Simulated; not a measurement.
# YSF: the band gap up the ladder of functionals

An exercise on one series of results from a longer session: the logs are not shown, and one member is left open.

Program: an electronic-structure code. PAW datasets, plane waves. Calculated at 0 K for a non-magnetic cell.

### Starting point

The cell was relaxed beforehand with r2SCAN.

The symmetry is P4/nmm (No. 129, tetragonal); a = 3.777 Å, c = 6.820 Å in the conventional setting, 16.22 Å³ an atom. Around Y lie 4 F at 2.44 Å and 5 S at 2.81–2.86 Å; around S lie 5 Y at 2.81–2.86 Å and 4 F at 3.07 Å; around F lie 4 Y at 2.44 Å and 4 F at 2.67 Å and 4 S at 3.07 Å.

Coordinates:

```cif
data_structure
_symmetry_space_group_name_H-M 'P 1'
_symmetry_Int_Tables_number 1
_cell_length_a 3.7771
_cell_length_b 3.7771
_cell_length_c 6.8197
_cell_angle_alpha 90.000
_cell_angle_beta 90.000
_cell_angle_gamma 90.000
_cell_volume 97.29
loop_
_atom_site_label
_atom_site_type_symbol
_atom_site_fract_x
_atom_site_fract_y
_atom_site_fract_z
_atom_site_occupancy
Y1 Y 0.00000 0.50000 0.22697 1
Y2 Y 0.50000 0.00000 0.77303 1
S1 S 0.00000 0.50000 0.64567 1
S2 S 0.50000 0.00000 0.35433 1
F1 F 0.00000 0.00000 0.00000 1
F2 F 0.50000 0.50000 0.00000 1
```

The first run:

File input.yaml:

```yaml
crystal:
  lattice:
    - [3.7771242181, 0.0, 0.0]
    - [0.0, 3.7771242181, 0.0]
    - [0.0, 0.0, 6.8196704388]
  atoms:
    - { symbol: "Y", position: [0.0, 0.5, 0.2269742971] }
    - { symbol: "Y", position: [0.5, 0.0, 0.7730257029] }
    - { symbol: S, position: [0.0, 0.5, 0.6456744708] }
    - { symbol: S, position: [0.5, 0.0, 0.3543255292] }
    - { symbol: F, position: [0.0, 0.0, 0.0] }
    - { symbol: F, position: [0.5, 0.5, 0.0] }
kpoints:
  mp_grid: { grid: [8, 8, 4] }
  band_path:
    path:
      - [[0.0, 0.0, 0.0], [-1.232277123296e-51, 0.5, 0.0], [0.5, 0.5, 0.0], [0.0, 0.0, 0.0], [0.0, 0.0, 0.5], [-1.232277123296e-51, 0.5, 0.5], [0.5, 0.5, 0.5], [0.0, 0.0, 0.5]]
      - [[-1.232277123296e-51, 0.5, 0.0], [-1.232277123296e-51, 0.5, 0.5]]
      - [[0.5, 0.5, 0.0], [0.5, 0.5, 0.5]]
    npoints: 10
hamiltonian:
  xc: pbe
scf:
  occupations: { method: fermi_dirac, width: 0.02 }
  n_extra_bands: 5
output:
  forces: true
  stress: true
  eigenvalues: true
```

Run with:

```console
$ dft run input.yaml --threads 4 --pin off --max-ram 5529MiB --backend cpu --events-out ev --progress --plain --runs-dir out
```

Among the steps run: Band structure with PBE; Single point with r2SCAN; Single point with HSE06; PBE+SOC at the same geometry; PBE0; Single point with LDA; Single point with DDH-PBE0; Hartree-Fock.

One table of the session follows, with a row left open; its other results are not shown here.

```
       level  gap (eV)
         PBE         ?
      r2SCAN      1.77
       HSE06      2.28
     PBE+SOC      1.30
        PBE0      2.99
         LDA      1.18
    DDH-PBE0      2.45
Hartree-Fock      8.75
```

Q: Estimate the row for PBE from the others.

As computed: gap (eV): 1.35. In the column «gap (eV)» it lies between PBE+SOC (1.30) and r2SCAN (1.77).

Meshes: PBE 8×8×4, r2SCAN 8×8×4, HSE06 4×4×2, PBE+SOC 8×8×4, PBE0 4×4×2, LDA 8×8×4, DDH-PBE0 4×4×2, Hartree-Fock 4×4×2

The gap runs from 1.18 eV (LDA) to 8.75 eV (Hartree-Fock). Against HSE06, PBE is short by 0.93 eV, at 59 % of it, and r2SCAN 78 %. PBE0 lies 0.70 eV above HSE06, which differs from it by screening the long-range exchange.

Limits of these values: Warnings in the runs' records: stress exchange threshold loose, stress scf threshold loose.

Timing: 8 timed runs behind this (inputs of 6 atoms) needed 2.2 to 41 s of wall time each (median 21 s), on 4 threads of Arm Neoverse V2. Among them: LDA single point, 2.2 s; PBE band structure, 3 s; r2SCAN single point, 5.6 s; HSE06 single point, 22 s; PBE0 single point, 25 s. This isn't a like-for-like benchmark. The hosts were shared, and the program was a development build.
